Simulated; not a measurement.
**Two states of MnCoSi**

```yaml
crystal:
  lattice:
    - [5.85162, 0.00000, 0.00000]
    - [0.00000, 3.71169, 0.00000]
    - [0.00000, 0.00000, 6.89142]
  atoms:
    - { symbol: Mn, position: [0.00680, 0.25000, 0.18060] }
    - { symbol: Mn, position: [0.49320, 0.75000, 0.68060] }
    - { symbol: Mn, position: [0.50680, 0.25000, 0.31940] }
    - { symbol: Mn, position: [0.99320, 0.75000, 0.81940] }
    - { symbol: Co, position: [0.13720, 0.25000, 0.55260] }
    - { symbol: Co, position: [0.36280, 0.75000, 0.05260] }
    - { symbol: Co, position: [0.63720, 0.25000, 0.94740] }
    - { symbol: Co, position: [0.86280, 0.75000, 0.44740] }
    - { symbol: Si, position: [0.74930, 0.25000, 0.61810] }
    - { symbol: Si, position: [0.75070, 0.75000, 0.11810] }
    - { symbol: Si, position: [0.24930, 0.25000, 0.88190] }
    - { symbol: Si, position: [0.25070, 0.75000, 0.38190] }
```

Single point with LDA. Cutoff 420 eV, PAW datasets, 3×5×3 Γ-centred k mesh, fermi-dirac filling (width 0.0123 eV).

State A: Mn1 down, Mn2 down, Mn3 down, Mn4 down, Co5 down, Co6 down, Co7 down, Co8 down (collinear spin). State B: Mn1 up, Mn2 down, Mn3 up, Mn4 down (collinear spin).

**Question.** Compare the two self-consistent states.

**Answer.** State A is lower by 43.6 meV an atom at zero smearing.

```tsv
state	free energy (meV/atom)	largest moment in a small sphere (μB)	net moment (μB/cell)	gap on mesh (eV)	pressure (GPa)	largest force (eV/Å)
A	0.0	2.65	13.09	metal	-19.4	0.89
B	43.7	2.58	0.00	metal	-19.7	0.94
```

Origin: a database entry at a rescaled volume. Caveats: the k mesh is coarse if the cell is a metal; atoms or cell far from equilibrium.

Time and hardware: of two timed runs behind this (inputs of 12 atoms), the shorter took 2.4 min of wall time and the longer 3.2 min, on 2 threads (processor not recorded). The program was a development build.
